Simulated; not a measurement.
## Gradients around a point defect in ZnO with sulfur replacing O

Defect: sulfur replacing O, neutral cell, 48 atoms; a supercell of ZnO (wurtzite type, P6_3mc) built from an entry of the Crystallography Open Database (COD), with the ions relaxed around the defect (PBE).

```yaml
crystal:
  lattice:
    - [9.74820, 0.00000, 0.00000]
    - [-3.24940, 5.62813, 0.00000]
    - [0.00000, 0.00000, 10.40760]
  atoms:
    - { symbol: Zn, position: [0.11080, 0.33290, 0.97178] }
    - { symbol: Zn, position: [0.11009, 0.33321, 0.49604] }
    - { symbol: Zn, position: [0.11465, 0.83576, 0.99985] }
    - { symbol: Zn, position: [0.10632, 0.82927, 0.50281] }
    - { symbol: Zn, position: [0.44232, 0.33102, 0.99929] }
    - { symbol: Zn, position: [0.44798, 0.33604, 0.50395] }
    - { symbol: Zn, position: [0.44284, 0.83281, 0.00052] }
    - { symbol: Zn, position: [0.45005, 0.83781, 0.50314] }
    - { symbol: Zn, position: [0.77962, 0.33198, 0.00030] }
    - { symbol: Zn, position: [0.77698, 0.33880, 0.50304] }
    - { symbol: Zn, position: [0.77835, 0.83622, 0.00143] }
    - { symbol: Zn, position: [0.77482, 0.82514, 0.50203] }
    - { symbol: Zn, position: [0.23410, 0.15450, 0.26085] }
    - { symbol: Zn, position: [0.22323, 0.16510, 0.74246] }
    - { symbol: Zn, position: [0.23730, 0.69948, 0.26040] }
    - { symbol: Zn, position: [0.22446, 0.67062, 0.74263] }
    - { symbol: Zn, position: [0.55983, 0.17382, 0.25177] }
    - { symbol: Zn, position: [0.55645, 0.16759, 0.75404] }
    - { symbol: Zn, position: [0.54859, 0.65817, 0.24975] }
    - { symbol: Zn, position: [0.55582, 0.66668, 0.75443] }
    - { symbol: Zn, position: [0.85975, 0.14281, 0.26081] }
    - { symbol: Zn, position: [0.88570, 0.16372, 0.74154] }
    - { symbol: Zn, position: [0.89201, 0.67056, 0.24708] }
    - { symbol: Zn, position: [0.88830, 0.66672, 0.75576] }
    - { symbol: S, position: [0.10685, 0.33098, 0.18704] }
    - { symbol: O, position: [0.11087, 0.33354, 0.68836] }
    - { symbol: O, position: [0.11381, 0.83480, 0.19013] }
    - { symbol: O, position: [0.10706, 0.82983, 0.69101] }
    - { symbol: O, position: [0.44689, 0.33000, 0.18946] }
    - { symbol: O, position: [0.44758, 0.33565, 0.69252] }
    - { symbol: O, position: [0.45187, 0.84412, 0.19100] }
    - { symbol: O, position: [0.44886, 0.83674, 0.69198] }
    - { symbol: O, position: [0.77625, 0.33716, 0.19011] }
    - { symbol: O, position: [0.77692, 0.33716, 0.69181] }
    - { symbol: O, position: [0.76945, 0.82150, 0.19136] }
    - { symbol: O, position: [0.77592, 0.82733, 0.69114] }
    - { symbol: O, position: [0.22469, 0.16454, 0.44921] }
    - { symbol: O, position: [0.22476, 0.16306, 0.93167] }
    - { symbol: O, position: [0.22598, 0.67371, 0.44892] }
    - { symbol: O, position: [0.22551, 0.67424, 0.93202] }
    - { symbol: O, position: [0.55630, 0.16833, 0.44158] }
    - { symbol: O, position: [0.55652, 0.16740, 0.94290] }
    - { symbol: O, position: [0.55420, 0.66490, 0.44012] }
    - { symbol: O, position: [0.55480, 0.66604, 0.94365] }
    - { symbol: O, position: [0.88283, 0.16182, 0.44926] }
    - { symbol: O, position: [0.88307, 0.16135, 0.93123] }
    - { symbol: O, position: [0.88849, 0.66682, 0.43796] }
    - { symbol: O, position: [0.89019, 0.66827, 0.94508] }
```

Atoms are numbered from 1 in the order listed; like atoms form one site, named after its first atom.

The defect sits at fractional position (0.1068, 0.3310, 0.1870).

All values are calculated (DFT, PBE, plane waves and PAW (field gradients read without the response of the frozen cores, which leaves them typically 4 to 6 % off), scalar-relativistic, 420 eV cutoff, Γ-centred 3×4×3 k-points, Fermi–Dirac smearing 0.01 eV), not measured.

Conventions: |V_zz| ≥ |V_yy| ≥ |V_xx|, η = (V_xx − V_yy)/V_zz, C_Q = eQV_zz/h.

Moments used: Q(33S) = -69.40 mb; Q(67Zn) = 122.0 mb; Q(17O) = -25.58 mb.

(1) What gradients do the nuclei at and around the defect feel?

## Answers

(1) The run is not spin-polarised.

```
site  atoms alike  distance (Å)  to the next image (Å)  V_zz (10²¹ V/m²)     η  C_Q (MHz)
   S            1          0.00                   6.50             -1.19  0.69       2.00
Zn13            1          2.21                   4.91              1.30  0.39       3.82
Zn15            1          2.21                   4.93              1.46  0.54       4.29
Zn21            1          2.22                   6.60              2.15  0.56       6.35
 Zn1            1          2.24                   6.87              2.67  0.02       7.87
 Zn2            1          3.22                   7.19              1.66  0.16       4.90
 O27            1          3.24                   3.26             -3.25  0.71       2.01
 O33            1          3.24                   5.59             -1.88  0.92       1.16
 O46            1          3.26                   7.25             -2.00  0.65       1.23
 O32            1          6.12                   6.21             -0.60  0.21      0.368
Zn18            1          6.67                   6.73              0.31  0.77      0.922
```

The nearest sites are listed, then the nearest (where missing) and the farthest of each element: 11 of 48 sites, with |V_zz| up to 1.96 on the others.

In the pure host the sites of O and Zn aren't cubic and carry a gradient already, which isn't given here, so their values aren't the defect's effect alone.

The impurity has 4 Zn at 2.21–2.24 Å; also 1 Zn at 3.22 Å.

The defect repeats with the cell of 48 atoms, so it feels its images. O27, O32 and Zn18 lie about as near to a second image as to the first, so V_zz and η there (zeros too) aren't those beside a lone defect. The shape of the repeated cell lowers the symmetry of the defect's site from 3m to 1, so η and the spread among like neighbours partly reflect the cell. With a gap of 0.8 eV on this mesh, small gradients can still move by 0.1 × 10²¹ V/m² or more as the k-mesh gets denser. The cell keeps the host's lattice, and with the defect in it the PBE pressure is 8 GPa. Where η is near 1 the sign of V_zz means little.

Run time: the run behind this (48 atoms in its input) took 5 min (wall time) on 4 threads of Intel Xeon 6975P-C (Granite Rapids), with a peak memory of 4.9 GiB. Launch command: `dft run input.yaml --threads 4 --pin off --max-ram 8192MiB --backend cpu --events-out ev --progress --plain --runs-dir out`. The machine was shared, so the time is rough. The program was a development build.
